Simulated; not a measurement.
The system is SrNbO3.

```xyz
5
Lattice="4.0697 0.0000 0.0000 0.0000 4.0697 0.0000 0.0000 0.0000 4.0697" Properties=species:S:1:pos:R:3 pbc="T T T"
Nb    0.0000    0.0000    0.0000
Sr    2.0348    2.0348    2.0348
O     2.0348    0.0000    0.0000
O     0.0000    0.0000    2.0348
O     0.0000    2.0348    0.0000
```

The cell comes from a database or a generator and needn't be the stable form of this composition.

```yaml
Program: an electronic-structure code
Task: single point
Functional: PBEsol
Potentials_or_basis: built-in PAW
Cutoff: "420 eV (not typed: the program's choice for these potentials)"
k_mesh: 7 × 7 × 7
Occupations: fermi-dirac, width 0.05 eV
Spin: no spin polarisation
```

On this cell: pressure -6.8 GPa; largest force zero by symmetry; band gap on the k mesh none (metal or under the smearing width).

The same run follows on a disturbed copy (atoms moved at random, drawn with an rms of 0.05 Å):

```
Nb Sr O
1.0
     4.06969    0.00000    0.00000
     0.00000    4.06969    0.00000
     0.00000    0.00000    4.06969
Nb Sr O
1 1 3
Direct
  0.00085 0.99065 0.00649
  0.50079 0.51509 0.49518
  0.50953 0.98496 0.00450
  0.99426 0.99784 0.50332
  0.98366 0.50068 0.98868
```

Problem. What does the disturbed cell give?

Solution. The energy (extrapolated to zero smearing) moves by +15.1 meV/atom; pressure -6.3 GPa; largest force 0.893 eV/Å; band gap on the k mesh none (metal or under the smearing width).

Forces on the atoms (eV/Å):
```
Nb  -0.031  0.633 -0.538
Sr   0.093 -0.114  0.119
O   -0.873  0.165  0.082
O    0.300 -0.098 -0.061
O    0.511 -0.587  0.397
```

Stress tensor (GPa, compression positive):
```
-6.29 -0.07 -0.02
-0.07 -6.14 -0.06
-0.02 -0.06 -6.49
```

Caveats: an odd number of electrons without spin polarisation forces a metal; a magnetic or distorted state may lie lower; the PAW data sets come from PBE, with cores solved anew for the run's functional, which leaves a small shift of forces and pressure.

Of two timed runs behind this (PBEsol single point; inputs of 5 atoms), the shorter took 1.8 s of wall time and the longer 32 s, on one thread of Intel Xeon at 2.3 GHz. Launch command: `dft run input.yaml --threads 1 --pin off --max-ram 3584MiB --backend cpu --events-out ev --progress --plain --runs-dir out`. The hosts were shared, and the program was a development build.
